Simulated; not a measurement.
# What is wrong with this input? (Sc₂Al)

Intended: Sc₂Al, r2SCAN, plane waves and PAW. The input:

```yaml
crystal:
  lattice:
    - [2.5890574231, 0.0, 0.0]
    - [-1.2945287115, 2.2421895003, 0.0]
    - [0.0, 0.0, 3.260482053]
  atoms:
    - { symbol: Sc, position: [0.0, 0.0, 0.0] }
    - { symbol: Sc, position: [0.0, 0.0, 0.5] }
    - { symbol: Sc, position: [0.3333333333, 0.6666666667, 0.75] }
    - { symbol: Sc, position: [0.6666666667, 0.3333333333, 0.25] }
    - { symbol: Al, position: [0.3333333333, 0.6666666667, 0.25] }
    - { symbol: Al, position: [0.6666666667, 0.3333333333, 0.75] }
basis:
  ecutwfc: 500
kpoints:
  mp_grid: { grid: [12, 12, 6] }
hamiltonian:
  xc: r2scan
scf:
  occupations: { method: gaussian, width: 0.1 }
  max_iter: 50
output:
  forces: true
  stress: true
  eigenvalues: true
```

Command:

```bash
dft run input.yaml --threads 1 --pin off --max-ram 2560MiB --backend cpu --events-out ev --progress --plain --runs-dir out
```

The program printed (HF is the Harris–Foulkes energy, dr2 the density residual in eV):

```text
Pseudopotential: Sc, paw, valence charge 11, recommended cutoff 500 eV (meta_gga)
Pseudopotential: Al, paw, valence charge 3, recommended cutoff 500 eV (meta_gga)
Crystal: 6 atoms, lattice volume = 18.928 Å³
Basis set: ecut = 500 eV, 491 PW (Γ), exchange–correlation on 80×80×96 points (64 copies of the dense FFT grid, shifted against one another)
Bands: 31, of which v1, the nominal top of the filled ones, is band 25 counted from 1 (24 counted from 0)
Symmetry: 24 space group operations
Space group: P63/mmc (ITA 194), of the structure as read, at distance tolerance 2.7e-5 Å
k-points: 76 of 864
PAW frozen core: Sc, regenerated for the run's functional (the file was generated under x = pbe(κ = 0.804, μ = 0.2195), c = pbe(β = 0.0667))
PAW frozen core: Al, regenerated for the run's functional (the file was generated under x = pbe(κ = 0.804, μ = 0.2195), c = pbe(β = 0.0667))
Initial density: superposition of atomic densities, corrected by the library's trained network
SCF iter   1: HF=-9408.347915 eV  Δρ=6.23e-1  dr2=4.52e1  dr2_τ=1.26e1
SCF iter   2: HF=-9415.088439 eV  Δρ=1.52e-1  dr2=2.07e0  dr2_τ=7.36e-1
SCF iter   3: HF=-9415.434405 eV  Δρ=1.23e-1  dr2=2.68e0  dr2_τ=1.87e-1
SCF iter   4: HF=-9414.842684 eV  Δρ=4.04e-2  dr2=2.09e-1  dr2_τ=1.85e-2
   ...
SCF iter   7: HF=-9414.821666 eV  Δρ=2.61e-4  dr2=3.58e-6  dr2_τ=4.11e-7
SCF iter   8: HF=-9414.821668 eV  Δρ=3.32e-5  dr2=8.22e-8  dr2_τ=1.79e-8
SCF iter   9: F=-9414.821668 eV  HF=-9414.821668 eV  Δρ=9.42e-6  dr2=1.33e-8  dr2_τ=9.57e-10
SCF 1 converged in 9 iterations: F = -9414.821668 eV  dr2 = 1.33e-8
SCF converged after 9 iterations
Free energy (F): -9414.821668 eV
E sigma→0 (E₀):  -9414.816061 eV
Entropy (-TS):   -0.011213 eV (-1.869 meV/atom)
Fermi energy:    61.750643 eV
--- Forces (eV/Å), atoms counted from 1 ---
  atom   1  Sc    -0.00000000     0.00000000     0.00000000
  atom   2  Sc    -0.00000000     0.00000000    -0.00000000
  atom   3  Sc     0.00000000    -0.00000000     0.00000000
  atom   4  Sc    -0.00000000     0.00000000     0.00000000
  atom   5  Al    -0.00000000     0.00000000     0.00000000
  atom   6  Al     0.00000000    -0.00000000     0.00000000
--- Stress (GPa, compression-positive) ---
     3476.744080      -0.000000       0.000000
       -0.000000    3476.744080       0.000000
        0.000000       0.000000    3256.118063
  P = ⅓ Tr σ = 3403.2021 GPa (34032.021 kbar)
```

Problem. Which fault does the input hold?
A. A relaxation cut at too few steps
B. Plain mixing at a large step in a long cell
C. Lattice vectors converted from bohr twice
D. Two atoms' positions swapped
E. An atom listed twice

Solution. C. Every length is 0.529 of its true value, so the cell is crushed to 15 % of its volume. The cure is the vectors in angstrom.

Fix (which also takes the iteration limit of the reference run):

```diff
 crystal:
   lattice:
-    - [2.5890574231, 0.0, 0.0]
-    - [-1.2945287115, 2.2421895003, 0.0]
-    - [0.0, 0.0, 3.260482053]
+    - [4.8926114005, 0.0, 0.0]
+    - [-2.4463057002, 4.2371257637, 0.0]
+    - [0.0, 0.0, 6.16142057]
 scf:
-  max_iter: 50
```

The mended run converges, with a pressure of -0.13 GPa, no gap. The faulty run's energy lay 38.45 eV per atom higher.

The mended run took 100 s on 1 thread of Intel(R) Xeon(R) Processor @ 2.50GHz (Skylake/Cascade Lake) (shared host), peak memory 0.79 GiB.